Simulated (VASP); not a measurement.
The system is GaAs.

```
CELL_PARAMETERS angstrom
3.99359 0.00000 0.00000
-1.99680 3.45855 0.00000
0.00000 0.00000 6.58611
ATOMIC_POSITIONS crystal
Ga 0.33333 0.66667 0.99998
Ga 0.66667 0.33333 0.49998
As 0.33333 0.66667 0.37402
As 0.66667 0.33333 0.87402
```

Measurements of this composition are mostly on another form, of space group No. 216.

| Item | Value |
| --- | --- |
| Program | VASP 6.6.1 |
| Task | relaxation of cell and atoms |
| Functional | RPBE |
| Potentials or basis | VASP PAW PBE potentials, release 64 (Ga_d, As) |
| Cutoff | 600 eV |
| k mesh | 12 × 12 × 6 |
| Occupations | gaussian, width 0.1 eV |
| Spin | no spin polarisation |

At the start: pressure 4.9 GPa; volume 22.74 Å³/atom.

Problem. How do energy, volume and symmetry change on relaxing?

Solution. Over 9 steps the energy falls by 24.7 meV/atom and the volume is 24.49 Å³/atom (+7.7 %); space group P6_3mc (No. 186, to 0.05 Å).

The path:
```
step  energy change (eV)  largest force (eV/Å)  pressure (GPa)  volume (Å³)
   1              0.0000                0.0153            4.85        90.97
   2             -0.0895                0.0269           -1.21       100.34
   3             -0.0987                0.0191            0.01        97.96
   4             -0.0986                0.0198           -0.08        98.10
   5             -0.0987                0.0043            0.02        97.93
   6             -0.0987                0.0066            0.01        97.95
   7             -0.0987                0.0048            0.04        97.94
   8             -0.0987                0.0060            0.03        97.94
   9             -0.0987                0.0006            0.00        97.97
```

Final structure:
```yaml
crystal:
  lattice:
    - [4.09440, 0.00000, 0.00000]
    - [-2.04720, 3.54585, 0.00000]
    - [0.00000, 0.00000, 6.74784]
  atoms:
    - { symbol: Ga, position: [0.33333, 0.66667, 0.99988] }
    - { symbol: Ga, position: [0.66667, 0.33333, 0.49988] }
    - { symbol: As, position: [0.33333, 0.66667, 0.37412] }
    - { symbol: As, position: [0.66667, 0.33333, 0.87412] }
```

Caveat: the PAW data sets were made with another functional, which shifts forces and pressure a little.

Time and hardware: the RPBE cell relaxation behind this (4 atoms in its input) took 5.2 min of wall time on one MPI rank of Intel Xeon 6975P-C (Granite Rapids). The command was `mpirun -np 1 vasp_std > vasp.out`. The host was shared with other jobs.
